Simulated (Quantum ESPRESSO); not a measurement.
TiSe:

```
Se Ti
1.0
     3.55900    0.00000    0.00000
    -1.77950    3.08218    0.00000
     0.00000    0.00000    6.22000
Se Ti
2 2
Direct
  0.66667 0.33333 0.75000
  0.33333 0.66667 0.25000
  0.00000 0.00000 0.50000
  0.00000 0.00000 0.00000
```

Base run:

```yaml
Program: Quantum ESPRESSO 7.5
Functional: PBE
Potentials_or_basis: SSSP 1.3 efficiency PBE
Cutoff: 748 eV
Density_cutoff: 5987 eV
k_mesh: 9 × 9 × 5
Occupations: fermi-dirac, width 0.05 eV
Spin: no spin polarisation
Hubbard_terms: Ti d U = 2 eV
```

Its results: band gap on the k mesh none (metal or under the smearing width); pressure 7.4 GPa.

Question: The run is repeated on the same cell with these changes: hubbard terms from Ti d U = 2 eV to Ti d U = 5 eV. What comes out?

Answer: Band gap on the k mesh none (metal or under the smearing width); pressure 12.6 GPa.

Caveats: U without spin polarisation on a metal has little footing.

Of two timed runs behind this (PBE+U single point; inputs of 4 atoms), the shorter needed 82 s of wall time and the longer 2.1 min, on one thread of Arm Neoverse V1. Launch command: `OMP_NUM_THREADS=1 pw.x -in pw.in > pw.out`. The hosts were shared with other jobs.
